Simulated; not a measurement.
# Fixed-spin-moment curve of FeSb

We look at FeSb: an experimental structure (space group P6_3/mmc), with 4 atoms per cell. Source: COD entry 9008894, which need not be the ambient phase.

```
Fe Sb
1.0
     4.06000    0.00000    0.00000
    -2.03000    3.51606    0.00000
     0.00000    0.00000    5.13000
Fe Sb
2 2
Direct
  0.00000 0.00000 0.00000
  0.00000 0.00000 0.50000
  0.33333 0.66667 0.25000
  0.66667 0.33333 0.75000
```

Numbers behind element symbols give the atom's place in this list.

These are results of an electronic-structure code, DFT, PBE, PAW, plane waves, scalar-relativistic, not measurements.

```yaml
plane_wave_cutoff: 420 eV
k_point_mesh: 9×9×6 (Γ-centred)
occupations: Fermi–Dirac smearing, 0.1 eV
```

Site moments are integrals over atomic spheres and don't add up to the total.

Each run fixes N↑ − N↓ and starts with that moment spread in parallel over the Fe atoms; no search for lower states follows. F is the free energy per cell, and F(lowest) that of the lowest run, the runs with a free moment included. A row is the solution that its start led to, not a proven minimum at that M. The run at M = 0 starts without moments and gives the spin-unpolarised solution; a state with cancelling moments wasn't tried, and may lie lower.

The run at M = 2.61 μB took 39 s on 2 threads of x86-64 server CPU, with other jobs on the host, peak memory 0.51 GiB.

| fixed M (μB/cell) | F − F(lowest) (meV/cell) | moments of Fe1 Fe2 (μB) |
| --- | --- | --- |
| 0.00 | 325 | 0.00 0.00 |
| 0.65 | ? | ? |
| 1.31 | 160 | 0.79 0.79 |
| 1.96 | 65 | 1.13 1.13 |
| 2.61 | 10 | 1.44 1.44 |
| 3.27 | 3 | 1.74 1.74 |
| 3.92 | ? | ? |
| 4.58 | 170 | 2.28 2.28 |
| 5.23 | 363 | 2.51 2.51 |

Q: Fill in the row for M = 0.65 μB.

A: 270 meV; moments Fe1 0.42, Fe2 0.42 μB.

Q: Fill in the row for M = 3.92 μB.

A: 52 meV; moments Fe1 2.02, Fe2 2.02 μB.

Q: Where do runs with a free total moment end?

A: “parallel moments, free total moment [Fe1 4.00, Fe2 4.00 μB]” ends at 3.03 μB, 0 meV; “parallel moments scaled by 0.1, free total moment [Fe1 0.40, Fe2 0.40 μB]” ends at 3.03 μB, 0 meV. No free run was started from opposed moments.
